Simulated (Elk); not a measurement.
AlN:

```
Al N
1.0
     0.00000    2.18399    2.18399
     2.18399    0.00000    2.18399
     2.18399    2.18399    0.00000
Al N
1 1
Direct
  0.00000 0.00000 0.00000
  0.25000 0.25000 0.25000
```

Measurements of this composition are mostly on another form, of space group No. 186.

Base run:

| Quantity | Value |
| --- | --- |
| Program | Elk 11.2.3 (patched build) |
| Functional | LDA |
| Potentials or basis | APW+lo |
| rgkmax | 8 |
| k mesh | 10 × 10 × 10 |
| Occupations | fermi-dirac, width 0.05 eV |
| Spin | no spin polarisation |

Its results: band gap on the k mesh 3.24 eV, indirect (least direct gap 4.23 eV).

Task: After a change of settings the same cell gave: band gap on the k mesh 4.84 eV, indirect (least direct gap 5.50 eV). Which change was it?
A. functional from LDA to PBE
B. functional from LDA to PBEsol
C. functional from LDA to TB-mBJ

Result: C.

Caveats: this is a model potential without an energy functional, so only levels have meaning (some runs).

Not every run made on this cell is shown here.

Wall times with 2 atoms in the input: LDA band structure, 40 s; PBE band structure, 45 s; PBEsol band structure, 45 s; TB-mBJ band structure, 2 min. They ran on 2 threads of Arm Neoverse V1. Launch command: `OMP_NUM_THREADS=2 elk`. Each time covers all that its run computed. The hosts were shared with other jobs.
